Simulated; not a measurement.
## SnS2 with Ta replacing Sn: Gradients around a point defect

Defect: Ta replacing Sn, cell charge +1, 54 atoms; a supercell of SnS2 (CdI2 type, P-3m1) built from a structure deposited in the COD, with all atoms left at the host's positions.

Space group P-3m1 (No. 164); a = 10.9170, c = 11.7360 Å, γ = 120.00°.

```
site  Wyckoff  site symmetry       x       y       z
  Ta       1a           -3m.  0.0000  0.0000  0.0000
 Sn2       1b           -3m.  0.0000  0.0000  0.5000
 Sn3       6g            .2.  0.0000  0.3333  0.0000
 Sn4       6h            .2.  0.0000  0.3333  0.5000
Sn11       2d            3m.  0.3333  0.6667  0.0000
Sn12       2d            3m.  0.3333  0.6667  0.5000
 S19       6i            .m.  0.1111  0.2222  0.1250
 S20       6i            .m.  0.1111  0.2222  0.6250
 S21       6i            .m.  0.1111  0.5556  0.1250
 S22       6i            .m.  0.1111  0.5556  0.6250
 S25       6i            .m.  0.4444  0.2222  0.1250
 S26       6i            .m.  0.4444  0.2222  0.6250
```

One atom of each set is listed.

Level of theory: DFT, PBE, plane waves and PAW, scalar-relativistic, 420 eV cutoff, Γ-centred 2×2×2 k-points, Fermi–Dirac smearing 0.01 eV, cell charge +1.

C_Q = eQV_zz/h, which is 24.18 MHz for Q = 1 b and V_zz = 10²¹ V/m²; η = (V_xx − V_yy)/V_zz.

Moments used: Q(181Ta) = 3170 mb; Q(33S) = -69.40 mb. A dash for C_Q marks nuclei without such a moment.

The last gradient column comes from a run on the pure host: its own cell of 3 atoms at the same lattice, PBE, 10×10×6 k-points, atoms as given. Small differences can come from the two k-meshes. The host run has forces up to 0.2 eV/Å, so its positions are off equilibrium and its gradients hang on them. Its pressure is 4 GPa.

(1) What gradients do the nuclei at and around the defect feel?

Answers

(1) The run is not spin-polarised.

| site | atoms alike | distance (Å) | to the next image (Å) | V_zz (10²¹ V/m²) | η | C_Q (MHz) | V_zz (η) in the pure host |
| --- | --- | --- | --- | --- | --- | --- | --- |
| Ta | 1 | 0.00 | 10.92 | 1.18 | 0.00 | 90.7 | Sn 0.83 (0.00) |
| S19 | 6 | 2.56 | 9.27 | -4.80 | 0.57 | 8.06 | -4.52 (0.00) |
| Sn3 | 6 | 3.64 | 7.28 | 1.80 | 0.82 | – | 0.83 (0.00) |
| S25 | 6 | 4.45 | 7.72 | -5.15 | 0.04 | 8.65 | -4.52 (0.00) |
| S20 | 6 | 4.88 | 7.63 | -4.19 | 0.01 | 7.04 | -4.52 (0.00) |
| S21 | 6 | 5.75 | 5.75 | -4.80 | 0.14 | 8.06 | -4.52 (0.00) |
| S22 | 6 | 7.09 | 7.09 | -4.03 | 0.02 | 6.76 | -4.52 (0.00) |
| Sn12 | 2 | 8.61 | 8.61 | 0.89 | 0.00 | – | 0.83 (0.00) |

The nearest sites are listed, then the nearest (where missing) and the farthest of each element: 8 of 12 sites, with |V_zz| up to 4.28 on the others.

Against the pure host, among the host's own atoms, the gradient tensor moves most on S19 at 2.56 Å, by 4.59 along its most changed direction (V_zz from -4.52 to -4.80); on Sn12, the farthest listed (8.61 Å), it moves by 0.06. On Sn3 the largest value lies along another axis than in the host, so the two V_zz can't be compared directly.

The impurity has 6 S at 2.56 Å.

The defect repeats with the cell of 54 atoms, so it feels its images. S21, S22 and Sn12 lie about as near to a second image as to the first, so V_zz and η there (zeros too) aren't those beside a lone defect. A uniform background compensates the cell's charge. Without spin–orbit coupling the gradients at and beside Ta can be off by some per cent, at some sites by more. With a gap of 0.6 eV on this mesh, small gradients can still move by 0.1 × 10²¹ V/m² or more as the k-mesh gets denser. The neighbours have not yet relaxed around the defect (largest force 1.1 eV/Å), and relaxing can change the values around it severalfold.

Of two timed runs behind this (inputs of 3 to 54 atoms), the shorter took 6.9 s of wall time and the longer 53 s, on 1 to 4 threads of Arm Neoverse V1 or Arm Neoverse V2. Launch command of the longer: `dft run input.yaml --threads 4 --pin off --max-ram 8192MiB --backend cpu --events-out ev --progress --plain --runs-dir out`. The machines were shared with other jobs. The program was a development build.
